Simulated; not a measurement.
# FeN: levels along high-symmetry lines

```yaml
crystal:
  lattice:
    - [0.00000, 2.15350, 2.15350]
    - [2.15350, 0.00000, 2.15350]
    - [2.15350, 2.15350, 0.00000]
  atoms:
    - { symbol: Fe, position: [0.00000, 0.00000, 0.00000] }
    - { symbol: N, position: [0.75000, 0.75000, 0.75000] }
```

Atoms are numbered in the order listed.


All numbers below come from an electronic-structure code, DFT, PBE, all-electron LAPW, Dirac equation with spin-orbit coupling.

Settings: a Γ-centred 13×13×13 k mesh, Fermi–Dirac smearing of 0.05 eV, basis error target 0.5 meV/atom, spin-polarised from start moments Fe1 3 μB, magnetisation along z, ending with a spin moment of 0.00 μB in the cell.

Points in fractions of the reciprocal vectors of this cell: Γ (0, 0, 0), X (-0.5, -0.5, 0), U (-0.375, -0.375, 0.25), K (-0.375, 0, 0.375), L (0, 0, 0.5), W (-0.5, -0.25, 0.25). The path joins them by straight lines in the order Γ–X–U–K–Γ–L–W–X; legs that retrace an earlier one aren't tabulated. Energies are in eV from the Fermi level.

Is there a gap?

none: bands cross the Fermi level, a metal.

List the levels between -8 and 6 eV at the symmetry points.


Γ: -5.44 (×4), -5.42 (×2), -1.09 (×4), 3.55 (×2), 3.71 (×4), 3.76 (×2)
X: -7.01 (×2), -4.04 (×2), -4.03 (×2), -1.99 (×2), -0.56 (×2), 0.20 (×2), 0.36 (×2), 0.38 (×2)
U: -6.44, -6.43, -4.65, -4.62, -4.33, -4.32, -2.18, -2.12, -0.93, -0.87, -0.23, -0.19, 0.73, 0.84, 1.17, 1.22
K: -6.44, -6.43, -4.65, -4.62, -4.33, -4.32, -2.18, -2.12, -0.93, -0.87, -0.23, -0.19, 0.73, 0.84, 1.17, 1.22
L: -6.64 (×2), -4.98 (×2), -4.95 (×2), -0.86 (×2), -0.79 (×2), -0.43 (×2), 2.22 (×2), 2.27 (×2)
W: -6.19, -6.18, -5.00, -4.99, -4.04, -4.01, -2.19, -2.17, -1.24, -1.14, -0.31, -0.31, 0.37, 0.41, 1.42, 1.52

Run time: the run behind this (2 atoms in its input) needed 17 min of wall time on one thread (processor not recorded). The program was a development build.
